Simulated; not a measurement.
**CdSe with Zn replacing Cd: Gradients around a point defect**

Defect: Zn replacing Cd, neutral cell, 32 atoms; a supercell of CdSe (wurtzite type, P6_3mc) built from a COD entry, with the ions relaxed around the defect (PBE).

```cif
data_ZnCd15Se16
_symmetry_space_group_name_H-M 'P3m1'
_symmetry_Int_Tables_number 156
_cell_length_a 8.6000
_cell_length_b 8.6000
_cell_length_c 14.0400
_cell_angle_alpha 90.000
_cell_angle_beta 90.000
_cell_angle_gamma 120.000
loop_
_atom_site_label
_atom_site_type_symbol
_atom_site_symmetry_multiplicity
_atom_site_Wyckoff_symbol
_atom_site_fract_x
_atom_site_fract_y
_atom_site_fract_z
Zn Zn 1 a 0.0000 0.0000 0.0023
Cd2 Cd 1 a 0.0000 0.0000 0.5022
Cd3 Cd 3 d 0.0004 0.5002 0.0013
Cd4 Cd 3 d 0.0020 0.5010 0.5028
Cd9 Cd 3 d 0.1648 0.8352 0.2494
Cd10 Cd 3 d 0.1653 0.8347 0.7566
Cd15 Cd 1 c 0.6667 0.3333 0.2534
Cd16 Cd 1 c 0.6667 0.3333 0.7501
Se17 Se 1 a 0.0000 0.0000 0.1787
Se18 Se 1 a 0.0000 0.0000 0.6899
Se19 Se 3 d 0.9995 0.4998 0.1896
Se20 Se 3 d 0.0033 0.5016 0.6915
Se25 Se 3 d 0.1663 0.8337 0.4379
Se26 Se 3 d 0.1583 0.8417 0.9453
Se31 Se 1 c 0.6667 0.3333 0.4418
Se32 Se 1 c 0.6667 0.3333 0.9382
```

One atom of each set is listed.

All values are calculated (DFT, PBE, plane waves and PAW, scalar-relativistic, 420 eV cutoff, Γ-centred 3×3×2 k-points, Fermi–Dirac smearing 0.01 eV), not measured.

Conventions: |V_zz| ≥ |V_yy| ≥ |V_xx|, η = (V_xx − V_yy)/V_zz, C_Q = eQV_zz/h.

Moments used: Q(67Zn) = 122.0 mb. A dash for C_Q marks nuclei without such a moment.

The last gradient column comes from a run on the pure host: its own cell of 4 atoms at the same lattice, PBE, 9×9×5 k-points, ions relaxed with PBE. Small differences can come from the two k-meshes.

(1) What gradients do the nuclei at and around the defect feel?

Results:

(1) The run is not spin-polarised.

| site | atoms alike | distance (Å) | V_zz (10²¹ V/m²) | η | C_Q (MHz) | V_zz (η) in the pure host |
| --- | --- | --- | --- | --- | --- | --- |
| Zn | 1 | 0.00 | -0.20 | 0.00 | -0.592 | Cd 0.079 (0.00) |
| Se17 | 1 | 2.48 | 2.77 | 0.00 | – | 0.29 (0.00) |
| Se26 | 3 | 2.49 | 3.02 | 0.08 | – | 0.29 (0.00) |
| Cd10 | 3 | 4.24 | -0.70 | 0.51 | – | 0.079 (0.00) |
| Cd9 | 3 | 4.25 | 0.87 | 0.26 | – | 0.079 (0.00) |
| Cd3 | 3 | 4.30 | 1.64 | 0.22 | – | 0.079 (0.00) |
| Se18 | 1 | 4.39 | 1.18 | 0.00 | – | 0.29 (0.00) |
| Se19 | 3 | 5.04 | -0.92 | 0.32 | – | 0.29 (0.00) |
| Se32 | 1 | 5.05 | -0.33 | 0.00 | – | 0.29 (0.00) |
| Cd15 | 1 | 6.09 | 0.076 | 0.00 | – | 0.079 (0.00) |
| Cd16 | 1 | 6.10 | 0.80 | 0.00 | – | 0.079 (0.00) |
| Se20 | 3 | 6.13 | 1.19 | 0.29 | – | 0.29 (0.00) |
| Se31 | 1 | 7.92 | 0.58 | 0.00 | – | 0.29 (0.00) |
| Cd4 | 3 | 8.23 | 0.32 | 0.50 | – | 0.079 (0.00) |

The nearest sites are listed, then the nearest (where missing) and the farthest of each element: 14 of 16 sites, with |V_zz| up to 1.47 on the others.

Against the pure host, among the host's own atoms, the gradient tensor moves most on Se26 at 2.49 Å, by 3.15 along its most changed direction (V_zz from 0.29 to 3.02, now along another axis); on Cd4, the farthest listed (8.23 Å), it moves by 0.25. On Se26, Cd10, Cd9, Cd3 and Se19 the largest value lies along another axis than in the host, so the two V_zz can't be compared directly. On Se32 the defect's part outweighs the host's, and V_zz turns sign along the same axis.

The impurity has 4 Se at 2.48–2.49 Å.

The defect repeats with the cell of 32 atoms, so it feels its images. Cd3, Se19, Se32, Cd15, Cd16, Se20 and Se31 and others lie about as near to a second image as to the first, so V_zz and η there (zeros too) aren't those beside a lone defect. The relaxation keeps the site symmetry 3m of the start, so the impurity can move only along its axis; a start off the site could end lower. Without spin–orbit coupling (the program notes it for Cd) the gradients can shift by some per cent, and by up to a factor of two as the program warns. With a gap of 0.7 eV on this mesh, small gradients can still move by 0.1 × 10²¹ V/m² or more as the k-mesh gets denser.

Of two timed runs behind this (inputs of 4 to 32 atoms), the shorter took 80 s of wall time and the longer 8.6 min, on 1 to 4 threads of Arm Neoverse N1. Launch command of the longer: `dft run input.yaml --threads 4 --pin off --max-ram 8192MiB --backend cpu --events-out ev --progress --plain --runs-dir out`. The machines were shared, and the program was a development build.
